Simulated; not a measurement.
# CuCl (Nantokite): response properties, part 3 of 3

This session takes CuCl (Nantokite) and sets out to relax the cell, relax to small forces and stress, compute the phonons at Γ and, if it has a gap, its response to an electric field and get the elastic tensor.

DFT LDA, scalar-relativistic, plane waves, PAW. The steps go on from the part before.

### Step 7. Strained cells: the elastic tensor

The COD entry's cell or inner coordinates are ideal or old and differ from later refinements, so a difference from it is no clean test against experiment.

File input.yaml:

```yaml
crystal:
  lattice:
    - [0.0, 2.6038998509, 2.6038998509]
    - [2.6038998509, 0.0, 2.6038998509]
    - [2.6038998509, 2.6038998509, 0.0]
  atoms:
    - { symbol: Cu, position: [0.0, 0.0, 0.0] }
    - { symbol: Cl, position: [0.25, 0.25, 0.25] }
basis:
  ecutwfc: 420
kpoints:
  mp_grid: { grid: [10, 10, 10] }
hamiltonian:
  xc: lda
scf:
  occupations: { method: fixed }
output:
  forces: true
  stress: true
  eigenvalues: true
  polarization: {}
elastic:
  mode: relaxed_ion
  stencil: two_point
```

The run is started by

```bash
$ dft run input.yaml --threads 1 --pin off --max-ram 2560MiB --backend cpu --events-out ev --progress --plain --runs-dir out
```

Log:

```text
Warning: RAYON_NUM_THREADS=1 ignored (pool sized by the plan → 1); use --threads N
Engine: dft, aarch64-unknown-linux-gnu
Pseudopotentials: kind: paw
Pseudopotential: Cu, paw, valence charge 19, recommended cutoff 420 eV (normal), Cu.paw
Pseudopotential: Cl, paw, valence charge 7, recommended cutoff 420 eV (normal), Cl.paw
Functional definition: SPW92
  exchange = slater_x
  correlation = pw_c
Crystal: 2 atoms, lattice volume = 35.310 Å³
Basis set: ecut = 420 eV, 701 PW (Γ)
Bands: 17, of which v1, the nominal top of the filled ones, is band 13 counted from 1 (12 counted from 0)
Symmetry: 24 space group operations
Space group: F-43m (ITA 216), of the structure as read, at distance tolerance 3.3e-5 Å
k-points: 47 of 1000 (time reversal used)
Non-local potential: Cu, projectors of the file, l = 0: 3, l = 1: 2, l = 2: 3, l = 3: 1
Non-local potential: Cl, projectors of the file, l = 0: 2, l = 1: 2, l = 2: 2
PAW form: soft (Blöchl's): semilocal exchange-correlation on the pseudo side does not see the compensation charge
PAW frozen core: Cu, regenerated for the run's functional, and the local potential with it (the file was generated under x = pbe(κ = 0.804, μ = 0.2195149727645171), c = pbe(β = 0.06672455060314922))
PAW frozen core: Cl, regenerated for the run's functional, and the local potential with it (the file was generated under x = pbe(κ = 0.804, μ = 0.2195149727645171), c = pbe(β = 0.06672455060314922))
PAW one-centre angular grid: Cu, 590 points (default); XC on 64 Gauss nodes
PAW one-centre angular grid: Cl, 110 points (default); XC on 64 Gauss nodes
Initial density: superposition of atomic densities (neutral atoms: chi_scale 0, normalization atom), corrected by the library's trained network
Initial wavefunctions: pseudopotential atomic-orbital guess
Functional: x = slater, c = lda
SCF iter   1: F=—  HF=-7600.585303 eV  |F-HF|=—  |Δ(HF+E_count)|=         —  Δρ=1.88e-2  dr2=6.69e-2  ethr=1.77e-3  ⟨swp⟩=5.1  Hψ=3584  notcnv=0  defer=86
preconditioner: auto → none  [insulator: Δε(μ)=0.439 eV  Ē_g=10.820 eV  n_scr=14 (ndim 8)  ℏωp=26.5 eV  f_vac=0.107  ε∞_Penn≈7.0]
SCF iter   2: F=—  HF=-7600.591709 eV  |F-HF|=—  |Δ(HF+E_count)|=   6.41e-3  Δρ=1.90e-2  dr2=8.23e-2  ethr=2.57e-4  ⟨swp⟩=2.0  Hψ=1844  notcnv=0  defer=88
SCF iter   3: F=—  HF=-7600.568236 eV  |F-HF|=—  |Δ(HF+E_count)|=   2.35e-2  Δρ=3.06e-3  dr2=1.39e-3  ethr=2.57e-4  ⟨swp⟩=2.1  Hψ=1163  notcnv=0  defer=91
SCF iter   4: F=—  HF=-7600.567980 eV  |F-HF|=—  |Δ(HF+E_count)|=   2.56e-4  Δρ=1.08e-3  dr2=1.60e-4  ethr=5.34e-6  ⟨swp⟩=2.0  Hψ=1265  notcnv=0  defer=92
SCF iter   5: F=—  HF=-7600.567949 eV  |F-HF|=—  |Δ(HF+E_count)|=   3.08e-5  Δρ=4.62e-5  dr2=5.44e-7  ethr=6.14e-7  ⟨swp⟩=1.1  Hψ=853  notcnv=0  defer=26
SCF iter   6: F=—  HF=-7600.567946 eV  |F-HF|=—  |Δ(HF+E_count)|=   3.53e-6  Δρ=1.14e-5  dr2=2.93e-8  ethr=2.09e-9  ⟨swp⟩=2.6  Hψ=1176  notcnv=0
SCF iter   7: F=—  HF=-7600.567946 eV  |F-HF|=—  |Δ(HF+E_count)|=   5.04e-9  Δρ=1.34e-6  dr2=2.21e-10  ethr=1.13e-10  ⟨swp⟩=2.1  Hψ=1084  notcnv=0
SCF iter   8: F=—  HF=-7600.567946 eV  |F-HF|=—  |Δ(HF+E_count)|=  4.82e-11  Δρ=1.15e-7  dr2=4.10e-12  ethr=8.49e-13 (applied; sched 1.00e-12)  ⟨swp⟩=2.3  Hψ=1246  notcnv=0
SCF iter   9: F=—  HF=-7600.567946 eV  |F-HF|=—  |Δ(HF+E_count)|=  9.09e-13  Δρ=2.94e-8  dr2=1.34e-13  ethr=1.58e-14 (applied; sched 1.00e-12)  ⟨swp⟩=2.5  Hψ=1262  notcnv=0
SCF iter  10: F=-7600.567946 eV  HF=-7600.567946 eV  |F-HF|=0.00e0  |Δ(HF+E_count)|=  9.09e-13  Δρ=1.31e-9  dr2=3.06e-16  ethr=1.00e-12  ⟨swp⟩=5.7  Hψ=3465  notcnv=0
SCF 1 converged in 10 iterations: F = -7600.567946 eV  dr2 = 3.06e-16
Crystal: 2 atoms, lattice volume = 35.240 Å³
Symmetry: 8 space group operations
k-points: 102 of 1000 (time reversal used)
Initial density: handed on by an earlier stage of this run
Initial wavefunctions: pseudopotential atomic-orbital guess (no wavefunctions were taken with the density)
iter 1 solved again at ethr=7.12e-5 eV; its pass at ethr=3.10e-3 eV (dr2=1.85e-2 eV) is discarded
SCF iter   1: F=—  HF=-7600.572729 eV  |F-HF|=—  |Δ(HF+E_count)|=         —  Δρ=1.15e-2  dr2=2.04e-2  ethr=7.12e-5  ⟨swp⟩=1.6  Hψ=10129  notcnv=0  defer=198
preconditioner: auto → none  [insulator: Δε(μ)=0.496 eV  Ē_g=10.873 eV  n_scr=14 (ndim 8)  ℏωp=26.5 eV  f_vac=0.090  ε∞_Penn≈7.0]
SCF iter   2: F=—  HF=-7600.575956 eV  |F-HF|=—  |Δ(HF+E_count)|=   3.23e-3  Δρ=1.13e-2  dr2=2.99e-2  ethr=7.12e-5  ⟨swp⟩=2.2  Hψ=3219  notcnv=0  defer=201
SCF iter   3: F=—  HF=-7600.568262 eV  |F-HF|=—  |Δ(HF+E_count)|=   7.69e-3  Δρ=2.44e-3  dr2=1.18e-3  ethr=7.12e-5  ⟨swp⟩=2.0  Hψ=3267  notcnv=0  defer=201
SCF iter   4: F=—  HF=-7600.567902 eV  |F-HF|=—  |Δ(HF+E_count)|=   3.60e-4  Δρ=4.40e-4  dr2=3.34e-5  ethr=4.54e-6  ⟨swp⟩=2.0  Hψ=2453  notcnv=0  defer=202
SCF iter   5: F=—  HF=-7600.567920 eV  |F-HF|=—  |Δ(HF+E_count)|=   1.85e-5  Δρ=2.10e-4  dr2=1.02e-5  ethr=1.29e-7  ⟨swp⟩=2.0  Hψ=2339  notcnv=0  defer=1
SCF iter   6: F=—  HF=-7600.567909 eV  |F-HF|=—  |Δ(HF+E_count)|=   1.09e-5  Δρ=3.00e-5  dr2=2.15e-7  ethr=3.93e-8  ⟨swp⟩=2.3  Hψ=2375  notcnv=0
SCF iter   7: F=—  HF=-7600.567911 eV  |F-HF|=—  |Δ(HF+E_count)|=   1.61e-6  Δρ=1.95e-6  dr2=1.02e-9  ethr=8.26e-10  ⟨swp⟩=2.0  Hψ=2419  notcnv=0
SCF iter   8: F=—  HF=-7600.567911 eV  |F-HF|=—  |Δ(HF+E_count)|=  3.41e-10  Δρ=2.71e-7  dr2=2.03e-11  ethr=3.92e-12  ⟨swp⟩=2.3  Hψ=2881  notcnv=0
SCF iter   9: F=—  HF=-7600.567911 eV  |F-HF|=—  |Δ(HF+E_count)|=  4.55e-12  Δρ=3.09e-8  dr2=1.76e-13  ethr=7.80e-14 (applied; sched 1.00e-12)  ⟨swp⟩=2.0  Hψ=2196  notcnv=0
SCF iter  10: F=-7600.567911 eV  HF=-7600.567911 eV  |F-HF|=0.00e0  |Δ(HF+E_count)|=  9.09e-13  Δρ=2.57e-9  dr2=1.01e-15  ethr=1.00e-12  ⟨swp⟩=4.0  Hψ=5697  notcnv=0
SCF 2 converged in 10 iterations: F = -7600.567911 eV  dr2 = 1.01e-15
NSCF: frozen V_eff on 105 k-points
Crystal: 2 atoms, lattice volume = 35.381 Å³
iter 1 solved again at ethr=8.32e-5 eV; its pass at ethr=3.10e-3 eV (dr2=2.16e-2 eV) is discarded
SCF iter   1: F=—  HF=-7600.572640 eV  |F-HF|=—  |Δ(HF+E_count)|=         —  Δρ=1.13e-2  dr2=1.98e-2  ethr=8.32e-5  ⟨swp⟩=1.4  Hψ=10086  notcnv=0  defer=195
preconditioner: auto → none  [insulator: Δε(μ)=0.738 eV  Ē_g=10.993 eV  n_scr=14 (ndim 8)  ℏωp=26.5 eV  f_vac=0.090  ε∞_Penn≈6.8]
SCF iter   2: F=—  HF=-7600.575684 eV  |F-HF|=—  |Δ(HF+E_count)|=   3.04e-3  Δρ=1.13e-2  dr2=3.01e-2  ethr=7.63e-5  ⟨swp⟩=2.0  Hψ=3173  notcnv=0  defer=201
SCF iter   3: F=—  HF=-7600.568243 eV  |F-HF|=—  |Δ(HF+E_count)|=   7.44e-3  Δρ=2.40e-3  dr2=1.12e-3  ethr=7.63e-5  ⟨swp⟩=2.0  Hψ=3267  notcnv=0  defer=201
SCF iter   4: F=—  HF=-7600.567895 eV  |F-HF|=—  |Δ(HF+E_count)|=   3.48e-4  Δρ=5.53e-4  dr2=7.82e-5  ethr=4.30e-6  ⟨swp⟩=2.0  Hψ=2454  notcnv=0  defer=204
SCF iter   5: F=—  HF=-7600.567903 eV  |F-HF|=—  |Δ(HF+E_count)|=   7.93e-6  Δρ=1.91e-4  dr2=8.78e-6  ethr=3.01e-7  ⟨swp⟩=2.0  Hψ=2250  notcnv=0  defer=18
SCF iter   6: F=—  HF=-7600.567898 eV  |F-HF|=—  |Δ(HF+E_count)|=   5.45e-6  Δρ=1.02e-5  dr2=3.19e-8  ethr=3.38e-8  ⟨swp⟩=2.0  Hψ=2299  notcnv=0  defer=1
SCF iter   7: F=—  HF=-7600.567902 eV  |F-HF|=—  |Δ(HF+E_count)|=   4.59e-6  Δρ=4.65e-6  dr2=5.55e-9  ethr=1.23e-10  ⟨swp⟩=2.0  Hψ=2587  notcnv=0
SCF iter   8: F=—  HF=-7600.567902 eV  |F-HF|=—  |Δ(HF+E_count)|=   1.19e-9  Δρ=3.29e-7  dr2=2.35e-11  ethr=2.14e-11  ⟨swp⟩=2.5  Hψ=2610  notcnv=0
SCF iter   9: F=-7600.567902 eV  HF=-7600.567902 eV  |F-HF|=9.09e-13  |Δ(HF+E_count)|=  5.46e-12  Δρ=1.46e-8  dr2=4.11e-14  ethr=1.00e-12  ⟨swp⟩=3.9  Hψ=7663  notcnv=0
SCF 3 converged in 9 iterations: F = -7600.567902 eV  dr2 = 4.11e-14
NSCF: frozen V_eff on 105 k-points
Symmetry: 4 space group operations
k-points: 171 of 1000 (time reversal used)
iter 1 solved again at ethr=5.76e-6 eV; its pass at ethr=3.10e-3 eV (dr2=1.50e-3 eV) is discarded
SCF iter   1: F=—  HF=-7600.568559 eV  |F-HF|=—  |Δ(HF+E_count)|=         —  Δρ=3.51e-3  dr2=1.45e-3  ethr=5.76e-6  ⟨swp⟩=2.0  Hψ=18694  notcnv=0  defer=338
preconditioner: auto → none  [insulator: Δε(μ)=0.617 eV  Ē_g=10.933 eV  n_scr=14 (ndim 8)  ℏωp=26.5 eV  f_vac=0.090  ε∞_Penn≈6.9]
SCF iter   2: F=—  HF=-7600.567985 eV  |F-HF|=—  |Δ(HF+E_count)|=   5.74e-4  Δρ=1.50e-3  dr2=2.04e-4  ethr=5.57e-6  ⟨swp⟩=2.8  Hψ=4666  notcnv=0  defer=342
SCF iter   3: F=—  HF=-7600.567913 eV  |F-HF|=—  |Δ(HF+E_count)|=   7.23e-5  Δρ=1.72e-4  dr2=3.43e-6  ethr=7.84e-7  ⟨swp⟩=2.2  Hψ=4552  notcnv=0  defer=189
SCF iter   4: F=—  HF=-7600.567917 eV  |F-HF|=—  |Δ(HF+E_count)|=   3.46e-6  Δρ=3.28e-5  dr2=8.71e-8  ethr=1.32e-8  ⟨swp⟩=2.0  Hψ=4338  notcnv=0  defer=2
SCF iter   5: F=—  HF=-7600.567918 eV  |F-HF|=—  |Δ(HF+E_count)|=   8.89e-7  Δρ=2.25e-5  dr2=1.12e-7  ethr=3.35e-10  ⟨swp⟩=2.0  Hψ=5130  notcnv=0
SCF iter   6: F=—  HF=-7600.567918 eV  |F-HF|=—  |Δ(HF+E_count)|=   1.20e-8  Δρ=1.33e-5  dr2=3.83e-8  ethr=3.35e-10  ⟨swp⟩=2.0  Hψ=4915  notcnv=0
SCF iter   7: F=—  HF=-7600.567918 eV  |F-HF|=—  |Δ(HF+E_count)|=   6.96e-9  Δρ=4.57e-6  dr2=4.62e-9  ethr=1.47e-10  ⟨swp⟩=2.0  Hψ=3677  notcnv=0
SCF iter   8: F=—  HF=-7600.567918 eV  |F-HF|=—  |Δ(HF+E_count)|=  8.15e-10  Δρ=8.91e-7  dr2=1.58e-10  ethr=1.78e-11  ⟨swp⟩=2.0  Hψ=3757  notcnv=0
SCF iter   9: F=—  HF=-7600.567918 eV  |F-HF|=—  |Δ(HF+E_count)|=  3.46e-11  Δρ=8.96e-8  dr2=1.30e-12  ethr=6.06e-13 (applied; sched 1.00e-12)  ⟨swp⟩=2.1  Hψ=3899  notcnv=0
SCF iter  10: F=-7600.567918 eV  HF=-7600.567918 eV  |F-HF|=2.73e-12  |Δ(HF+E_count)|=  1.82e-12  Δρ=1.61e-8  dr2=5.29e-14  ethr=1.00e-12  ⟨swp⟩=5.0  Hψ=11311  notcnv=0
SCF 4 converged in 10 iterations: F = -7600.567918 eV  dr2 = 5.29e-14
relax step   1: F+E_penalty+E_count = -7600.56791752 eV  Δ(F+E_penalty+E_count) = +0.000e0 eV  max|allowed force component| = 1.025e-2 eV/Å  Δτ_max = 0.0000 Å  (10 SCF iters, accepted)
[... 10 lines left out ...]
relax step   2: F+E_penalty+E_count = -7600.56792163 eV  Δ(F+E_penalty+E_count) = -4.105e-6 eV  max|allowed force component| = 8.963e-3 eV/Å  Δτ_max = 0.0002 Å  (6 SCF iters, accepted)
[... 8 lines left out ...]
relax step   3: F+E_penalty+E_count = -7600.56793496 eV  Δ(F+E_penalty+E_count) = -1.333e-5 eV  max|allowed force component| = 1.582e-6 eV/Å  Δτ_max = 0.0015 Å  (7 SCF iters, accepted)
[... 17 lines left out ...]
relax step   1: F+E_penalty+E_count = -7600.56791752 eV  Δ(F+E_penalty+E_count) = +0.000e0 eV  max|allowed force component| = 1.025e-2 eV/Å  Δτ_max = 0.0000 Å  (10 SCF iters, accepted)
[... 9 lines left out ...]
relax step   2: F+E_penalty+E_count = -7600.56792163 eV  Δ(F+E_penalty+E_count) = -4.105e-6 eV  max|allowed force component| = 8.963e-3 eV/Å  Δτ_max = 0.0002 Å  (7 SCF iters, accepted)
[... 8 lines left out ...]
relax step   3: F+E_penalty+E_count = -7600.56793496 eV  Δ(F+E_penalty+E_count) = -1.333e-5 eV  max|allowed force component| = 1.292e-7 eV/Å  Δτ_max = 0.0015 Å  (7 SCF iters, accepted)
iter 1 solved again at ethr=1.00e-12 eV; its pass at ethr=3.10e-3 eV (dr2=4.95e-14 eV) is discarded
SCF iter   1: F=—  HF=-7600.567935 eV  |F-HF|=—  |Δ(HF+E_count)|=         —  Δρ=2.09e-8  dr2=4.74e-14  ethr=1.00e-12  ⟨swp⟩=2.0  Hψ=13648  notcnv=0  defer=3
SCF iter   2: F=-7600.567935 eV  HF=-7600.567935 eV  |F-HF|=0.00e0  |Δ(HF+E_count)|=  1.82e-12  Δρ=1.55e-8  dr2=3.96e-14  ethr=1.00e-12  ⟨swp⟩=4.9  Hψ=10243  notcnv=0
SCF 11 converged in 2 iterations: F = -7600.567935 eV  dr2 = 3.96e-14
NSCF: frozen V_eff on 174 k-points
NSCF: frozen V_eff on 50 k-points
SCF converged after 10 iterations
Free energy (F): -7600.567946 eV
Harris-Foulkes:  -7600.567946 eV  (|F-HF|=0.00e0)
Internal energy: -7600.567946 eV  (E = F + TS)
E sigma→0 (E₀):  -7600.567946 eV
Fermi energy:    8.581922 eV
--- Per-component energies (eV) ---
  E_band       = -494.190594
  E_kinetic    = 463.890046
  E_local      = -5683.300337  (includes V_loc(G=0)·N_el)
  E_nonlocal   = 439.508524
  E_hartree    = 2497.023538
  E_xc         = -193.484355
  E_vxc        = -235.042425  (∫ρ·V_xc dr)
  E_paw        = -2231.107460  (= ΣΔE_a)
  E_vpaw       = -473.293749  (= ΣTr[D̂ρ^β])
  E_aug_tail   = 0.000271  (compensation charges beyond the density's cutoff)
  E_ewald      = -2893.738325
  E_core_change = 0.640152  (= ΣΔE_core)
  E_smearing   = -0.000000  (= −TS)
  E_closure    = 0.000000  (closes the sum)
  Σ components = -7600.567946   (vs F -7600.567946, Δ=0.00e0)
--- Forces (eV/Å), atoms counted from 1 ---
  atom   1  Cu    -0.00000000     0.00000000    -0.00000000
  atom   2  Cl    -0.00000000     0.00000000     0.00000000
  max |Σ_I F_I| component: 2.78e-16 eV/Å
--- Stress (GPa, compression-positive) ---
       -0.002670      -0.000000      -0.000000
       -0.000000      -0.002670       0.000000
       -0.000000       0.000000      -0.002670
  P = ⅓ Tr σ = -0.0027 GPa (-0.027 kbar)
--- Band table (eV; the first three rows and the last of 47) ---
  k-point 0: bands = ["-102.0993", "-59.9636", "-59.9636", "-59.9636", "-8.9122", "3.1715", "3.1715", "3.1715", "6.6003", "6.6003", "8.5819", "8.5819", "8.5819", "9.2138", "15.1232", "15.1232", "15.1232"]
  k-point 1: bands = ["-102.0993", "-59.9636", "-59.9636", "-59.9636", "-8.8581", "2.9551", "3.1789", "3.1789", "6.5919", "6.5919", "8.2178", "8.5172", "8.5172", "9.7466", "14.9081", "15.2787", "15.2787"]
  k-point 2: bands = ["-102.0992", "-59.9639", "-59.9636", "-59.9636", "-8.7117", "2.4383", "3.1965", "3.1965", "6.5828", "6.5828", "7.7073", "8.3464", "8.3464", "10.6001", "14.6248", "15.5940", "15.5940"]
  k-point 46: bands = ["-102.0992", "-59.9644", "-59.9641", "-59.9640", "-8.0857", "1.8265", "2.4121", "3.0299", "6.3375", "6.4998", "6.8227", "7.0870", "7.4764", "13.2972", "14.1130", "16.4652", "16.5479"]
--- Elastic constants: 2 strain directions × 2 members + reference (group order 24) ---
  dense FFT box of the reference and of every strained cell: 25×25×25
  strains applied: 11, 23; error gains: componentwise 1.00 (the most a stress slope's error grows in a printed constant), spectral 1.73 (1 for all six strains in a standard setting)
  C = ∂σ_k/∂η_j (tension-positive GPa; Voigt order 11 22 33 23 13 12):
        83.576     69.603     69.603     -0.000      0.000      0.000
        69.603     83.576     69.603     -0.000      0.000     -0.000
        69.603     69.603     83.576     -0.000      0.000      0.000
        -0.000      0.000      0.000     18.067     -0.000     -0.000
        -0.000     -0.000      0.000      0.000     18.067      0.000
         0.000     -0.000     -0.000      0.000      0.000     18.067
  reference stress σ⁰ (GPa):      0.003      0.003      0.003     -0.000      0.000      0.000
  C* (energy form; C + prestress term) asymmetry max|C*_kj − C*_jk| = 1.421e-14 GPa — a small one proves nothing (zero by symmetry where the batch's group is 432, −43m or m−3m); a large one is finite-difference/SCF noise where every solve meets its electron count
  moduli (Voigt/Reuss/Hill, GPa): K = 74.26/74.26/74.26   G = 13.63/11.05/12.34   E = 35.09   ν = 0.421
  mechanically stable: yes (min eigenvalue of sym C = 13.97 GPa)
  e, the proper piezoelectric tensor (elastic.mode: relaxed_ion; C/m²; rows x y z; Voigt order 11 22 33 23 13 12):
      -0.00000   -0.00000   -0.00000    0.41152   -0.00000   -0.00000
      -0.00000   -0.00000    0.00000    0.00000    0.41152   -0.00000
      -0.00000    0.00000    0.00000    0.00000   -0.00000    0.41152
  ±, each entry's uncertainty from the finite density of the strings (C/m²), an estimate: the size of the correction for it that the entry includes:
       0.00000    0.00000    0.00000    0.00588    0.00000    0.00000
       0.00000    0.00000    0.00000    0.00000    0.00588    0.00000
       0.00000    0.00000    0.00000    0.00000    0.00000    0.00588
  the group's symmetry takes up to 1.5e-8 C/m² out of the measured responses: error of the strings' finite density and of the mesh across them, as far as it breaks the symmetry (raise kpoints.mp_grid and any string_points); the largest step of a string from the reference is 0.013 rad
  strain η (Voigt 11):  stress-route row diagonal C_11 = 83.58 GPa, energy-path curvature d²(F+E_count+ΔE)/dδ²/Ω₀ = 83.64 GPa
         δ    σ_11 (GPa)             F (eV)   n_scf  n_hpsi   n_pw
    -2.000e-3      -0.1652       -7600.5679110      10   37822    701   relax 0 steps, max|allowed force component| 0.00e0 eV/Å
     2.000e-3       0.1691       -7600.5679023       9   37240    701   relax 0 steps, max|allowed force component| 0.00e0 eV/Å
  strain η (Voigt 23):  stress-route row diagonal C_44 = 18.07 GPa, energy-path curvature d²(F+E_count+ΔE)/dδ²/Ω₀ = 18.10 GPa
         δ    σ_23 (GPa)             F (eV)   n_scf  n_hpsi   n_pw
    -2.000e-3      -0.0361       -7600.5679350       2   25272    701   relax 3 steps, max|allowed force component| 1.58e-6 eV/Å
     2.000e-3       0.0361       -7600.5679350       2   25286    701   relax 3 steps, max|allowed force component| 1.29e-7 eV/Å
--- Formal polarisation (Berry phase): one branch of a lattice of values; only differences between neighbouring runs are physical ---
  axis  mesh            electronic          ionic      p = total  spread (rad)  least overlap  resolved gap  δp at fixed H ≤   (phases in cycles; p mod 1; gap in eV; gap and δp judge the states as solved, not the mesh's step, its correction or the SCF's stop)
  b1    10×10×10       -0.00000000     1.75000000     1.75000000      0.141943         0.9087        0.6319           6.7e-6
  b2    10×10×10        0.00000000     1.75000000     1.75000000      0.141943         0.9087        0.6319           6.7e-6
  b3    10×10×10        0.00000000     1.75000000     1.75000000      0.141943         0.9087        0.6319           6.7e-6
  quantum along a1:   0.10428851 e/Å² =   167.088609 µC/cm²
  quantum along a2:   0.10428851 e/Å² =   167.088609 µC/cm²
  quantum along a3:   0.10428851 e/Å² =   167.088609 µC/cm²
  P = (  0.25810089,   0.25810089,   0.25810089) e/Å² = (  413.523209,   413.523209,   413.523209) µC/cm²  (mod the quanta)
```

Run time: 3.8 min. Hardware: 1 thread of Arm Neoverse N1, shared host; peak memory 0.53 GiB.

What follows for a polycrystal (Hill averages; density 4.655 g/cm³):

| quantity | value |
| --- | --- |
| bulk modulus B | 74.3 GPa |
| shear modulus G | 12.3 GPa |
| B/G | 6.02 |
| universal anisotropy index | 1.17 |
| sound speeds v_l, v_t | 4414, 1628 m/s |
| Debye temperature Θ | 211 K |

Young's modulus by Cartesian direction:

| direction | E (GPa) |
| --- | --- |
| (1, 0, 0) | 20 |
| (0, 1, 0) | 20 |
| (0, 0, 1) | 20 |
| (1, 1, 0) | 37 |
| (1, 0, 1) | 37 |
| (0, 1, 1) | 37 |
| (1, 1, 1) | 50 |

Proper relaxed-ion piezoelectric tensor e (C/m²; columns xx yy zz yz xz xy; signs follow the cell's orientation):

```
x   0.000 0.000 0.000 0.411 0.000 0.000
y   0.000 0.000 0.000 0.000 0.411 0.000
z   0.000 0.000 0.000 0.000 0.000 0.411
```

Strain coefficients d = e·C⁻¹ (pC/N):

```
x    0.0  0.0  0.0 22.8  0.0  0.0
y    0.0  0.0  0.0  0.0 22.8  0.0
z    0.0  0.0  0.0  0.0  0.0 22.8
```

### Step 8. What came out

What follows sums up all 3 parts. Changes of volume or cell count from the first structure of part 1.

```
                                                               quantity                                                                      value
                                            relaxed cell (conventional)  a = 5.208 Å, b = 5.208 Å, c = 5.208 Å, α = 90.00°, β = 90.00°, γ = 90.00°
                                                   space group (0.01 Å)                                                            F-43m (No. 216)
                                                                 volume                                                              17.66 Å³/atom
formation energy (elements from runs with the same settings, not shown)                                                              -0.54 eV/atom
                              optical modes at Γ (without the LO field)                                                                   190 cm⁻¹
                                                   ε∞, principal values                                                                       5.62
                                                  ε0 with the ions free                                                                        7.3
                                                      mean Born charges                                                       Cu +1.01, Cl -1.01 e
                                                 LO modes for q along x                                                                   217 cm⁻¹
                                            C11, C12, C44 (relaxed-ion)                                                             84, 70, 18 GPa
                                           B, G, E (Hill) (relaxed-ion)                                                             74, 12, 35 GPa
                                            Poisson ratio (relaxed-ion)                                                                       0.42
                                                      Debye temperature                                                                      211 K
               largest piezoelectric component e, in size (relaxed-ion)                                                                  0.41 C/m²
```

Relaxation lowered the volume by 10.6 %. LDA usually gives cells that are too small. A measured lattice constant a of CuCl is 5.416 Å (a printed reference work, data compilation); the calculated 5.208 Å misses it by -3.8 %. That is the cell relaxed with LDA, without thermal expansion or zero-point motion. No zone-centre mode is imaginary. That tests stability at Γ alone. The ions give 23 % of the static dielectric constant. It is stable against strain: the least eigenvalue of C is 14 GPa. By Pugh's rule of thumb B/G = 6.02 (over 1.75) points to a ductile solid (a rule drawn from metals; insulators like this are brittle in practice); Young's modulus ranges from about 20 to 50 GPa with direction. Lacking a centre of inversion, it is piezoelectric, with |d| up to 22.8 pC/N.
